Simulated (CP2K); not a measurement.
MgO in CP2K: the effect of functional

Crystal: MgO.

```
CELL_PARAMETERS angstrom
2.96561 0.00000 0.00000
1.48280 2.56829 0.00000
1.48280 0.85610 2.42141
ATOMIC_POSITIONS crystal
Mg 0.00000 0.00000 0.00000
O 0.50000 0.50000 0.50000
```

The cell is a database's computed one.

Alike in all runs:

```yaml
Program: CP2K 2026.2
Task: band structure
Potentials_or_basis: POTENTIAL_UZH Mg GTH-PBE-q10, O GTH-PBE-q6; TZVP-MOLOPT-PBE-GTH basis
Density_cutoff: 19048 eV
k_mesh: 11 × 11 × 11
Occupations: fermi-dirac, width 0.05 eV
Spin: no spin polarisation
```

```csv
functional,gap on the mesh (eV),pressure (GPa)
PBE,4.82,10.9
LDA,4.56,1.8
PBEsol,?,?
BLYP,5.04,13.4
rev-vdW-DF2,4.84,8.3
vdW-DF2,5.08,13.8
TPSS,5.00,9.4
```

Task: What does the run with functional PBEsol give?

Result: gap on the mesh 4.68 eV; pressure 7.0 GPa.

Caveats: the basis of atomic orbitals isn't converged, which shifts pressures, moduli and gaps; the potentials were made for another functional, which shifts forces and pressure (some runs); the run breaks the cell's symmetry a little (some runs).

Run times: 7 timed runs behind this (inputs of 2 atoms) needed 43 to 96 s of wall time each (median 51 s), on one thread of Arm Neoverse V1. For example: BLYP band structure, 43 s; TPSS band structure, 96 s. The times give a sense of scale, and aren't a controlled comparison. The hosts were shared with other jobs.
